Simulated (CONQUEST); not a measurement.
SnAs:

```
CELL_PARAMETERS angstrom
4.01707 0.00000 0.00000
0.00000 4.01707 0.00000
0.00000 0.00000 5.68100
ATOMIC_POSITIONS crystal
Sn 0.00317 0.00501 0.00614
Sn 0.50317 0.50501 0.50614
As 0.49307 0.50592 0.00131
As 0.99307 0.00592 0.50131
```

The cell isn't the ideal one: atoms moved at random, drawn with an rms of 0.05 Å.

Base run:

```yaml
Program: CONQUEST 1.3
Functional: PBE
Potentials_or_basis: PseudoDojo NC PBE, DZ, grid cutoff 120 Ha
k_mesh: 7 × 7 × 5
Occupations: fermi-dirac, width 0.05 eV
Spin: no spin polarisation
```

Its results: band gap on the k mesh none (metal or under the smearing width); pressure 8.0 GPa; largest force 0.116 eV/Å.

Problem. After a change of settings the same cell gave: band gap on the k mesh none (metal or under the smearing width); pressure 12.9 GPa; largest force 0.171 eV/Å. Which change was it?
A. potentials or basis from PseudoDojo NC PBE, DZ, grid cutoff 120 Ha to PseudoDojo NC PBE, DZP, grid cutoff 120 Ha
B. potentials or basis from PseudoDojo NC PBE, DZ, grid cutoff 120 Ha to PseudoDojo NC PBE, SZP, grid cutoff 120 Ha
C. potentials or basis from PseudoDojo NC PBE, DZ, grid cutoff 120 Ha to PseudoDojo NC PBE, SZ, grid cutoff 120 Ha

Solution. C.

Caveats: the atomic basis is small; the box holds several primitive cells, so bands are folded and the points are those of the box's own zone; the basis of atomic orbitals isn't converged, which shifts pressures, moduli and gaps.

Cost: 4 timed runs behind this (PBE single point) needed 16 to 49 s of wall time each, on one thread of Intel Xeon Platinum 8488C (Sapphire Rapids). Launch command: `OMP_NUM_THREADS=1 Conquest`. The hosts were shared with other jobs.
